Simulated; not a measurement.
**CaCl₂ (Pnnm): zone-centre phonons and dielectric response**

Perturbation theory with PBEsol in a plane-wave code on the PBEsol cell, ground state and force constants on a 4×4×6 mesh. Spin-unpolarised throughout; all numbers are computed.

The symmetry is Pnnm (No. 58, orthorhombic); a = 6.193 Å, b = 6.421 Å, c = 4.124 Å in the conventional setting, 27.33 Å³ an atom. Ca is surrounded by 6 Cl at 2.72 Å; Cl is surrounded by 3 Ca at 2.72 Å.

```
CELL_PARAMETERS angstrom
6.19321 0.00000 0.00000
0.00000 6.42102 0.00000
0.00000 0.00000 4.12428
ATOMIC_POSITIONS crystal
Ca 0.50000 0.50000 0.50000
Ca 0.00000 0.00000 0.00000
Cl 0.77235 0.16674 0.50000
Cl 0.22765 0.83326 0.50000
Cl 0.72765 0.66674 0.00000
Cl 0.27235 0.33326 0.00000
```

Optical modes without the longitudinal term:
```
ω (cm⁻¹)  degeneracy  IR intensity, summed over the level ((D/Å)²/amu)
      42           1                                              0.00
      71           1                                              1.04
      73           1                                              0.00
      89           1                                              1.37
     105           1                                              0.00
     153           1                                              0.00
     155           1                                              0.00
     204           1                                              0.00
     209           1                                              1.19
     214           1                                              5.05
     219           1                                             11.84
     223           1                                              0.00
     238           1                                              4.50
     238           1                                              7.49
     246           1                                              0.00
```

All optical modes at Γ are real, from 42 to 246 cm⁻¹ without the longitudinal term; this says nothing of other wave vectors. With the long-range field the highest mode reaches 317 cm⁻¹. Of the real levels 7 are infrared active, the strongest at 219 cm⁻¹.

The electronic dielectric tensor ε∞ is 2.84, 2.86 and 2.94 along x, y and z. With the ions relaxed, ε⁰ is 7.2, 8.0 and 6.1 along x, y and z. Born charges, averaged over directions: Ca +2.39, Cl -1.20 e.

For comparison, on the r2SCAN cell the mean ε∞ is 2.67 with r2SCAN (ground state on 4×4×6; least gap 6.02 eV), 2.79 with PBE.

Timing: 8 timed runs behind this took 8 s to 2.6 min of wall time each (median 51 s), on 2 threads of AMD EPYC 7R13 (Zen 3). Of these: PBE band structure (6 atoms), 8 s; r2SCAN single point (6 atoms), 8.2 s; PBE relaxation (6 atoms), 24 s; PBEsol relaxation (6 atoms), 39 s; r2SCAN relaxation (6 atoms), 63 s; PBEsol phonon run, 1.8 min. Launch command: `dft run input.yaml --threads 2 --pin off --max-ram 18432MiB --backend cpu --events-out ev --progress --plain --runs-dir out`. This isn't a like-for-like benchmark. The hosts were shared, and the program was a development build.
